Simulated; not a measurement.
# P$_{2}$O$_{5}$ from LDA upwards

The starting cell is an entry of the Crystallography Open Database (1996):

```yaml
crystal:
  lattice:
    - [0.00000, 8.15700, 2.63250]
    - [4.05750, 0.00000, 2.63250]
    - [4.05750, 8.15700, 0.00000]
  atoms:
    - { symbol: P, position: [0.50537, 0.49463, 0.34417] }
    - { symbol: P, position: [0.49463, 0.50537, 0.65583] }
    - { symbol: P, position: [0.90583, 0.59417, 0.74463] }
    - { symbol: P, position: [0.59417, 0.90583, 0.75537] }
    - { symbol: O, position: [0.37488, 0.15692, 0.51308] }
    - { symbol: O, position: [0.15692, 0.37488, 0.95512] }
    - { symbol: O, position: [0.73692, 0.29488, 0.87512] }
    - { symbol: O, position: [0.29488, 0.73692, 0.09308] }
    - { symbol: O, position: [0.26823, 0.68057, 0.45859] }
    - { symbol: O, position: [0.68057, 0.26823, 0.59261] }
    - { symbol: O, position: [0.79141, 0.65739, 0.98177] }
    - { symbol: O, position: [0.65739, 0.79141, 0.56943] }
    - { symbol: O, position: [0.64340, 0.64340, 0.35660] }
    - { symbol: O, position: [0.89340, 0.89340, 0.60660] }
```

Atoms and cell were relaxed at zero pressure with plane-wave PAW DFT (one set of PAW datasets, made under PBE, for all functionals; 420 eV, r2SCAN 500 eV; 4×4×4 Γ-centred mesh, fermi-dirac occupations of width 0.020 eV; no spin polarisation, no spin-orbit coupling, no dispersion correction), keeping the symmetry (Fdd2, No. 43).

**Question.** Which functional gives the smallest cell, and how wide is the spread?

**Answer.** The relaxed conventional cells:

| functional | a (Å) | b (Å) | c (Å) | volume (Å³/atom) | formation energy (eV/atom) |
| --- | --- | --- | --- | --- | --- |
| LDA | 8.068 | 16.231 | 5.167 | 12.08 | -2.269 |
| PBEsol | 8.127 | 16.453 | 5.451 | 13.01 | -2.023 |
| PBE | 8.132 | 16.638 | 5.672 | 13.70 | -1.930 |
| r2SCAN | 8.136 | 16.365 | 5.320 | 12.65 | -2.106 |
| the entry | 8.115 | 16.314 | 5.265 | 12.45 | – |

LDA gives the smallest volume and PBE the largest, 13.4 % more, the usual order, since LDA overbinds and PBE's gradient terms loosen the lattice. Against the entry's volume: LDA -2.9 %, PBEsol +4.6 %, PBE +10.1 %, r2SCAN +1.6 %; r2SCAN comes nearest. The axis c stretches most from LDA to PBE (9.8 %), so it is the softest direction. The formation energies span 0.34 eV an atom, lowest under LDA.

Caveats: each relaxation keeps the start's symmetry, so a distorted cell may lie lower; computed cells are at 0 K with fixed nuclei, while the entry holds thermal expansion, often some tenths of a per cent in volume and more in soft crystals; formation energies are at zero smearing against the elements' usual phases under the same functional, gases as free molecules, uncorrected.

Cost: 5 timed runs behind this (inputs of 14 atoms) took 41 to 84 s of wall time each (median 60 s), on 4 threads of Intel Xeon Platinum 8488C (Sapphire Rapids). Launch command: `dft run input.yaml --threads 4 --pin off --max-ram 10240MiB --backend cpu --events-out ev --progress --plain --runs-dir out`. The hosts were shared, and the program was a development build.
